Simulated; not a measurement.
# SCF questions for V

We look at V: an experimental structure (space group Im-3m), with 1 atom per cell. Source: COD entry 4105683; it may be a high-temperature, high-pressure or metastable form.

```
V
1.0
    -1.50798    1.50798    1.50798
     1.50798   -1.50798    1.50798
     1.50798    1.50798   -1.50798
V
1
Direct
  0.00000 0.00000 0.00000
```

Atoms are numbered from 1 in the order listed.

Computed with an electronic-structure code, DFT, PBE, PAW, plane waves, scalar-relativistic.

```json
{"Plane-wave cutoff": "420 eV", "k-point mesh": "13×13×13 (Γ-centred)", "Occupations": "Fermi–Dirac smearing, 0.05 eV", "Valence electrons": "13", "Spin": "collinear, starting moments V1 2.00 μB"}
```

The starting density is a sum of atomic densities. β is the mixing step of the charge; the magnetisation has a step of its own, which the program sets unless it is named.

With one magnetic atom in the cell its copies can only be parallel; orders in a larger cell may lie lower. Only one magnetic start was run, with no search, so the state need not be the lowest.

Default run: converged in 16 iterations, non-magnetic, no gap on the k-mesh. The search for lower states is off, and runs that name a mixer don't switch to direct minimisation.

Question: What happens with linear mixing, β 0.7, Kerker (limit 60 iterations)?

Answer: Converged in 43 iterations: the same free energy.

Question: Change to cold smearing, width 2.0 eV (limit 60 iterations). Does it converge, and to what?

Answer: Converged in 16 iterations: free energy shifted by -44.2 meV/atom, zero-width estimate shifted by +97.0 meV/atom, so these numbers say nothing of the material, pressure 4.1 GPa against -3.2.

Question: Outcome with cold smearing, width 0.05 eV (limit 60 iterations)?

Answer: Converged in 19 iterations: free energy shifted by +8.2 meV/atom, zero-width estimate shifted by +0.3 meV/atom.

Question: Rank these settings by the iterations they needed, fewest first.
A. linear mixing, β 0.7, Kerker
B. Broyden, β 0.5, preconditioner LDOS
C. default SCF settings
D. Broyden, β 0.9, history 3, no preconditioner

Answer: C (16), D (18), B (20), A (43).

Time and hardware: 6 timed runs behind this needed 1.3 to 3.1 s of wall time each (median 1.5 s), on 2 threads of Arm Neoverse V2. Launch command: `dft run input.yaml --threads 2 --pin off --max-ram 5120MiB --backend cpu --events-out ev --progress --plain --runs-dir out`. The hosts were shared, so the times are rough. The program was a development build.
